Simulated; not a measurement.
All-electron card of CaPd

```xyz
2
Lattice="3.5057 0.0000 0.0000 0.0000 3.5057 0.0000 0.0000 0.0000 3.5057" Properties=species:S:1:pos:R:3 pbc="T T T"
Ca    0.0000    0.0000    0.0000
Pd    1.7528    1.7528    1.7528
```

Atom numbers follow the list: Ca1, Pd2.

Structure from Materials Project entry mp-213 (possibly hypothetical), not relaxed further.

Spin polarisation is left out, and whether a magnetic state lies lower isn't shown here.

All numbers are computed: DFT, PBEsol, all-electron LAPW, scalar-relativistic; DFT, PBEsol, PAW with the program's default frozen-core files, scalar-relativistic.

For LAPW: a Γ-centred 12×12×12 k mesh, Fermi–Dirac smearing of 0.05 eV, basis error target 0.25 meV/atom, no spin polarisation. PAW takes a cutoff of 420 eV at this cell (files made with PBE, cores remade for this functional). The runs share mesh, smearing and spin set-up. Values come from LAPW unless marked.

| Property | Result |
| --- | --- |
| Löwdin charges (with 1.00 e of the cell spilling out of the atomic basis, so their sizes and signs hang on that basis) | Ca1 0.73, Pd2 0.27 e |
| Pressure at this cell | -1.93 GPa |
| Density of states at the Fermi level (0.2 eV bin) | 0.75 states/eV per cell |
| Volume per atom | 21.54 Å³ |

Q: Band gap: what does the calculation give?

A: none: bands cross the Fermi level, a metal.

Q: Give the computed value. Bader charges (from the PAW run).

A: Ca1 +1.26, Pd2 -1.26 e.

Of two timed runs behind this (inputs of 2 atoms), the shorter took 12 s of wall time and the longer 30 s, on one thread of Arm Neoverse V1. Launch command: `dft run input.yaml --threads 1 --pin off --max-ram 2048MiB --backend cpu --events-out ev --progress --plain --runs-dir out`. The hosts were shared, and the program was a development build.
